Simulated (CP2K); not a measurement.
## NbW in CP2K: the effect of dispersion

NbW:

```
CELL_PARAMETERS angstrom
2.79024 0.00000 0.00000
-0.91508 2.63592 0.00000
0.00000 0.00000 4.59849
ATOMIC_POSITIONS crystal
W 0.50000 0.50000 0.50000
Nb 0.00000 0.00000 0.00000
```

The cell comes from a database or a generator and needn't be the stable form of this composition.

Alike in all runs:

* Program: CP2K 2026.2
* Task: single point
* Functional: PBE
* Potentials or basis: POTENTIAL_UZH W GTH-PBE-q14, Nb GTH-PBE-q13; TZVP-MOLOPT-PBE-GTH basis
* Density cutoff: 6123 eV
* k mesh: 10 × 10 × 6
* Occupations: fermi-dirac, width 0.05 eV
* Spin: no spin polarisation

```tsv
dispersion	pressure (GPa)
none	0.6
D3	?
D3(BJ)	-6.4
D4	-4.1
rVV10	-1.0
D3(BJ)+ATM	-5.2
```

Q: What does the run with dispersion D3 give?

A: Pressure -7.2 GPa.

Caveats: the basis of atomic orbitals isn't converged, which shifts pressures, moduli and gaps; pairwise dispersion overbinds metals, which lowers pressure and volume (some runs).

Run times: 6 timed runs behind this (inputs of 2 atoms) took 1.9 to 2.1 min of wall time each (median 1.9 min), on one thread of Arm Neoverse V2. Of these: PBE+D3(BJ) single point, 1.9 min; PBE single point, 2 min. This isn't a like-for-like benchmark. The hosts were shared, so the times are rough.
